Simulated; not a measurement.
# CdS: one cell under several functionals, part 2 of 2

Aim: hold the geometry of CdS and change the functional (LDA, PBEsol, r²SCAN), with LAPW and PAW, to see how pressure and electronic structure move. Some runs scale the volume too.

Several functionals; a database cell (COD). The steps go on from the part before.

## (8) r²SCAN, LAPW

The COD entry's cell or inner coordinates are ideal or old and differ from later refinements, so a difference from it is no clean test against experiment.

File input.yaml:

```yaml
crystal:
  lattice:
    - [0.0, 2.91, 2.91]
    - [2.91, 0.0, 2.91]
    - [2.91, 2.91, 0.0]
  atoms:
    - { symbol: Cd, position: [0.0, 0.0, 0.0] }
    - { symbol: S, position: [0.75, 0.75, 0.75] }
kpoints:
  mp_grid: { grid: [9, 9, 9] }
  band_path:
    path:
      - [0.0, 0.0, 0.0]
      - [-0.5, -0.5, 0.0]
      - [-0.375, -0.375, 0.25]
      - [-0.375, 0.0, 0.375]
      - [0.0, 0.0, 0.0]
      - [0.0, 0.0, 0.5]
      - [-0.5, -0.25, 0.25]
      - [-0.5, -0.5, 0.0]
    npoints: 5
scf:
  occupations: { method: fermi_dirac, width: 0.03 }
hamiltonian:
  xc: r2scan
  pseudopotentials: { kind: all_electron, lapw: { basis_error: 0.0005 } }
output:
  forces: true
  stress: true
  eigenvalues: true
```

Run with:

```bash
> dft run input.yaml --threads 1 --pin off --max-ram 2048MiB --backend cpu --events-out ev --progress --plain --runs-dir out
```

Log, cut to the lines that bear on the results:

```text
LAPW: plane waves up to 8.389 Å⁻¹, error target 5.0e-4 eV per atom; small_component_spin mean_spin; S in spheres of 1.098 Å, 14 of its electrons in bands, Dirac shells []; Cd in spheres of 1.422 Å, 20 of its electrons in bands, Dirac shells []
[...]
Pseudopotentials: kind: all_electron
Pseudopotential: Cd, LAPW, valence charge 20, Koelling and Harmon's equation, gaussian nucleus
Pseudopotential: S, LAPW, valence charge 14, Koelling and Harmon's equation, gaussian nucleus
Functional definition: r2SCAN
[...]
Crystal: 2 atoms, lattice volume = 49.284 Å³
Basis set: ecut = 268.14572076859656 eV, 531 PW (Γ), exchange–correlation at level 3
Bands: 21, of which v1, the nominal top of the filled ones, is band 17 counted from 1 (16 counted from 0)
Symmetry: 24 space group operations
Space group: F-43m (ITA 216), of the structure as read, at distance tolerance 3.7e-5 Å
[...]
the basis was enlarged: its passes take 3.9 MiB over the memory plan, 1 of 1 planned eigensolver slots
[...]
SCF iter   7: F=-163125.209136 eV  HF=-163125.209136 eV  |F-HF|=7.97e-9  |Δ(HF+E_count)|=   1.92e-6  Δρ=2.41e-6  dr2=3.39e-9  dr2_τ=5.74e-9  ethr=1.03e-9  ⟨swp⟩=3.0  Hψ=2325  notcnv=0
[...]
NSCF: frozen V_eff on 36 k-points
SCF converged after 7 iterations
Free energy (F): -163125.209136 eV
[...]
E sigma→0 (E₀):  -163125.209136 eV
Fermi energy:    8.404767 eV
[...]
--- Forces (eV/Å), atoms counted from 1 ---
  atom   1  Cd     0.00000000    -0.00000000    -0.00000000
  atom   2  S     -0.00000000     0.00000000    -0.00000000
[...]
--- Stress (GPa, compression-positive) ---
        1.904611       0.000000      -0.000000
        0.000000       1.904611       0.000000
       -0.000000       0.000000       1.904611
  P = ⅓ Tr σ = 1.9046 GPa (19.046 kbar)
--- Band table (eV; the first three rows and the last of 35) ---
[... band rows left out ...]
[...]
```

It took 29 s on 1 thread of Arm Neoverse V1, shared host; peak memory 0.37 GiB.

In short: pressure 1.90 GPa; gap 1.62 eV, direct at Γ.

## (9) r²SCAN, PAW

input.yaml: that of step 8 with these lines changed.

```diff
@@ -25,3 +25,3 @@
   xc: r2scan
-  pseudopotentials: { kind: all_electron, lapw: { basis_error: 0.0005 } }
+  pseudopotentials: { kind: paw }
 output:
@@ -30 +30,2 @@
   eigenvalues: true
+  efg: { contact_densities: true }
```

Run with:

```bash
> dft run input.yaml --threads 1 --pin off --max-ram 2048MiB --backend cpu --events-out ev --progress --plain --runs-dir out
```

Log, cut to the lines that bear on the results:

```text
Cd: output.efg is read without spin–orbit coupling, which moves field gradients at and beside such atoms by some per cent and up to a factor of two; PAW files take it under magnetization.noncollinear and magnetization.spin_orbit
[...]
[... 1 set-up line as earlier in the session ...]
Pseudopotential: Cd, paw, valence charge 20, recommended cutoff 500 eV (meta_gga)
Pseudopotential: S, paw, valence charge 6, recommended cutoff 500 eV (meta_gga)
[... 1 set-up line as earlier in the session ...]
[...]
Crystal: 2 atoms, lattice volume = 49.284 Å³
Basis set: ecut = 500 eV, 1243 PW (Γ), exchange–correlation on 128×128×128 points (64 copies of the dense FFT grid, shifted against one another)
Bands: 17, of which v1, the nominal top of the filled ones, is band 13 counted from 1 (12 counted from 0)
[... 2 set-up lines as earlier in the session ...]
[...]
  atom   1  Cd    -0.00000000     0.00000000     0.00000000
  atom   2  S      0.00000000    -0.00000000    -0.00000000
[...]
--- Stress (GPa, compression-positive) ---
        1.918499       0.000000      -0.000000
       -0.000000       1.918499       0.000000
       -0.000000       0.000000       1.918499
  P = ⅓ Tr σ = 1.9185 GPa (19.185 kbar)
--- PAW observables at the nuclei: V_zz in 10²¹ V/m², potentials from the cell's mean, atoms counted from 1 ---
  atom   1  Cd V_zz =    -0.000000   η = 0.0000   by run symmetry: forbidden
            electrostatic potential = -7704.059873 V   contact ρ = 1035214.294373 e/Å³
  atom   2  S  V_zz =    +0.000000   η = 0.0000   by run symmetry: forbidden
            electrostatic potential = -1633.291380 V   contact ρ = 19736.237477 e/Å³
--- Band table (eV; the first three rows and the last of 35) ---
  k-point 0: bands = ["-97.3498", "-57.5131", "-57.5131", "-57.5131", "-6.1677", "-1.2823", "-1.2823", "-1.2823", "-0.7673", "-0.7673", "6.7382", "6.7382", "6.7382", "8.3490", "13.7998", "13.7998", "13.7998"]
[...]
```

It took 15 s on 1 thread of Arm Neoverse V1, shared host; peak memory 0.48 GiB.

Result: pressure 1.92 GPa; gap 1.61 eV, direct at Γ.

## (10) Functionals side by side

```
                     run  pressure (GPa)  gap on the k mesh (eV)  SCF cycles, by the record's count
               LDA, LAPW           -2.05                    0.88                                  7
                LDA, PAW           -2.07                    0.88                                  6
LDA, LAPW, volume × 0.96            0.58                    0.96                                  7
 LDA, PAW, volume × 0.96            0.55                    0.96                                  6
            PBEsol, LAPW            0.16                    1.02                                  7
             PBEsol, PAW            0.14                    1.02                                  6
            r²SCAN, LAPW            1.90                    1.62                                  7
             r²SCAN, PAW            1.92                    1.61                                  6
```

Highest filled and lowest empty level at the labelled points (eV from each run's valence-band top):

```csv
point,LDA top,LDA bottom,PBEsol top,PBEsol bottom,r²SCAN top,r²SCAN bottom
Γ,0.00,0.88,0.00,1.02,0.00,1.62
X,-1.94,3.30,-1.93,3.38,-1.94,3.85
U,-1.58,4.01,-1.57,4.10,-1.58,4.61
K,-1.58,4.01,-1.57,4.10,-1.58,4.61
Γ,0.00,0.88,0.00,1.02,0.00,1.62
L,-0.78,2.77,-0.77,2.90,-0.77,3.50
W,-2.27,5.23,-2.25,5.29,-2.27,5.73
X,-1.94,3.30,-1.93,3.38,-1.94,3.85
```

## (11) Results

This closing draws on all 2 parts.

| quantity | value |
| --- | --- |
| pressure, LDA (LAPW) | -2.05 GPa |
| pressure, PBEsol (LAPW) | 0.16 GPa |
| pressure, r²SCAN (LAPW) | 1.90 GPa |
| pressure, LDA, LAPW, volume × 0.96 | 0.58 GPa |
| gap, LDA | 0.88 eV |
| gap, PBEsol | 1.02 eV |
| gap, r²SCAN | 1.62 eV |

LAPW pressures run LDA (-2.1 GPa) < PBEsol (0.2 GPa) < r²SCAN (1.9 GPa); a lower pressure means a smaller equilibrium volume. Gaps: LDA 0.88, PBEsol 1.02, r²SCAN 1.62 eV. These are Kohn-Sham gaps; semilocal ones mostly lie below the measured gap. A straight line through the two LDA volumes puts zero pressure near 23.87 Å³/atom. Over the pairs set side by side here (LDA, LDA, PBEsol, r²SCAN), PAW stays within 0.03 GPa of LAPW.
